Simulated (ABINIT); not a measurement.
Ag2S:

```xyz
3
Lattice="0.0000 3.1240 3.1240 3.1240 0.0000 3.1240 3.1240 3.1240 0.0000" Properties=species:S:1:pos:R:3 pbc="T T T"
Ag    1.5620    1.5620    1.5620
Ag    4.6860    4.6860    4.6860
S     0.0000    0.0000    0.0000
```

The cell is a database's computed one.

Base run:

```yaml
Program: ABINIT 10.8.3 (patched build)
Functional: r2SCAN
Potentials_or_basis: JTH PAW PBE v2.0
Cutoff: 653 eV
k_mesh: 6 × 6 × 6
Occupations: fermi-dirac, width 0.05 eV
Spin: no spin polarisation
```

Its results: band gap on the k mesh none (metal or under the smearing width); pressure -1.3 GPa.

Question: The run is repeated on the same cell with these changes: k mesh from 6 × 6 × 6 to 3 × 3 × 3. What comes out?

Answer: Band gap on the k mesh none (metal or under the smearing width); pressure -0.6 GPa.

Caveats: some runs use coarse meshes; the PAW data sets were made with another functional, which shifts forces and pressure a little.

Run times: of two timed runs behind this (r2SCAN single point; inputs of 3 atoms), the shorter took 38 s of wall time and the longer 93 s, on one thread of Arm Neoverse V1. Launch command: `abinit run.abi > log 2>&1`. The hosts were shared with other jobs.
